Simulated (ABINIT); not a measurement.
NbRu:

```xyz
2
Lattice="2.3289 -1.6371 0.0000 2.3289 1.6371 0.0000 -0.0145 0.0000 4.2371" Properties=species:S:1:pos:R:3 pbc="T T T"
Ru    2.3217    0.0000    2.1185
Nb    0.0000    0.0000    0.0000
```

The cell comes from a database or a generator and needn't be the stable form of this composition.

| Item | Value |
| --- | --- |
| Program | ABINIT 10.8.3 (patched build) |
| Task | relaxation of cell and atoms |
| Functional | PBEsol |
| Potentials or basis | PseudoDojo NC SR PBEsol v0.4.1 standard |
| Cutoff | 1143 eV |
| k mesh | 8 × 8 × 4 |
| Occupations | fermi-dirac, width 0.05 eV |
| Spin | no spin polarisation |

At the start: pressure -9.6 GPa; volume 16.15 Å³/atom.

Question: Where does the relaxation end?

Answer: Over 27 steps the energy falls by 22.6 meV/atom and the volume is 15.41 Å³/atom (-4.6 %); space group Cmmm (No. 65, to 0.05 Å).

The path:
```csv
step,energy change (eV),largest force (eV/Å),pressure (GPa),volume (Å³)
1,0.0000,0.0000,-9.60,32.31
2,-0.0381,0.0000,-3.12,31.37
3,-0.0427,0.0000,0.22,30.93
4,-0.0430,0.0000,0.14,30.94
5,-0.0433,0.0000,0.00,30.94
6,-0.0433,0.0000,-0.01,30.94
7,-0.0435,0.0000,-0.22,30.93
8,-0.0447,0.0000,-0.35,30.85
9,-0.0441,0.0000,-0.27,30.90
10,-0.0447,0.0000,-0.28,30.87
11,-0.0593,0.0000,1.42,30.99
12,-0.0439,0.0000,-0.17,30.90
13,-0.0435,0.0000,-0.11,30.92
14,-0.0429,0.0000,0.03,30.97
15,-0.0446,0.0000,-0.06,30.85
16,-0.1083,0.0000,2.63,30.94
17,-0.0438,0.0000,-0.11,30.89
18,-0.0435,0.0000,-0.11,30.92
19,-0.0430,0.0000,-0.02,30.97
20,-0.0450,0.0000,0.00,30.82
21,-0.0439,0.0000,0.04,30.79
22,-0.0451,0.0000,-0.19,30.85
23,-0.0451,0.0000,-0.03,30.82
24,-0.0451,0.0000,-0.01,30.82
25,-0.0451,0.0000,0.01,30.82
26,-0.0451,0.0000,0.00,30.82
27,-0.0451,0.0000,0.00,30.82
```

Final structure:
```xyz
2
Lattice="2.2770 -1.5730 0.0038 2.2770 1.5730 0.0038 -0.0072 0.0000 4.3027" Properties=species:S:1:pos:R:3 pbc="T T T"
Ru    2.2734    0.0000    2.1551
Nb    0.0000    0.0000    0.0000
```

Caveat: the k mesh is coarse (spacing up to 0.37 Å⁻¹), so the values aren't converged.

The PBEsol cell relaxation behind this (2 atoms in its input) took 14 min (wall time) on 4 MPI ranks of Intel Xeon 6975P-C (Granite Rapids). The command was `mpirun --bind-to none -np 4 abinit run.abi > log 2>&1`. The host was shared, so the time is rough.
